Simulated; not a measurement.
# Sensitivity of the gradients in AlHO2 to the input

Cell: a measured structure from the Crystallography Open Database (COD), atoms as given.

Space group Pnma (No. 62); a = 9.4210, b = 2.8450, c = 4.4010 Å.

```
site  Wyckoff  site symmetry       x       y       z
  Al       4c            .m.  0.8554  0.2500  0.0451
   H       4c            .m.  0.0876  0.2500  0.4095
  O9       4c            .m.  0.1989  0.2500  0.7120
 O13       4c            .m.  0.0532  0.2500  0.1970
```

One atom of each set is listed.

Reference run. Method: Kohn–Sham DFT, PBE, plane waves and PAW, scalar-relativistic, 420 eV cutoff, Γ-centred 3×7×5 k-points, Fermi–Dirac smearing 0.02 eV.

(1) The input is changed as follows: `crystal.symmetry`: not typed → {detect: false}; `hamiltonian.xc`: pbe → pbesol; `scf.n_extra_bands`: not typed → 4. What happens to V_zz (10²¹ V/m²) and η?

## Answers

(1) 

```
site  V_zz reference  η reference  V_zz changed  η changed
  Al            0.86         0.61          0.84       0.63
   H            3.05         0.02          3.12       0.02
  O9           -3.18         0.40         -3.06       0.40
 O13            8.46         0.11          8.03       0.12
```

The largest change of V_zz is on O13, from 8.46 to 8.03. In per cent, |V_zz| changes by -2 on Al, +2 on H, -5 to -4 on O (all sites that start above 0.5). SCF iterations: 6 and 7.

On the reference run: At this cell the PBE pressure is 7 GPa, so with PBE the cell would grow if it were relaxed. The largest force is 0.5 eV/Å, so the atoms aren't at the calculated equilibrium and relaxing them would move these values.

Of two timed runs behind this (inputs of 16 atoms), the shorter took 7.5 s of wall time and the longer 23 s, on one thread of AMD EPYC 7R13 (Zen 3). Launch command: `dft run input.yaml --threads 1 --pin off --max-ram 2560MiB --backend cpu --events-out ev --progress --plain --runs-dir out`. The hosts were shared with other jobs. The program was a development build.
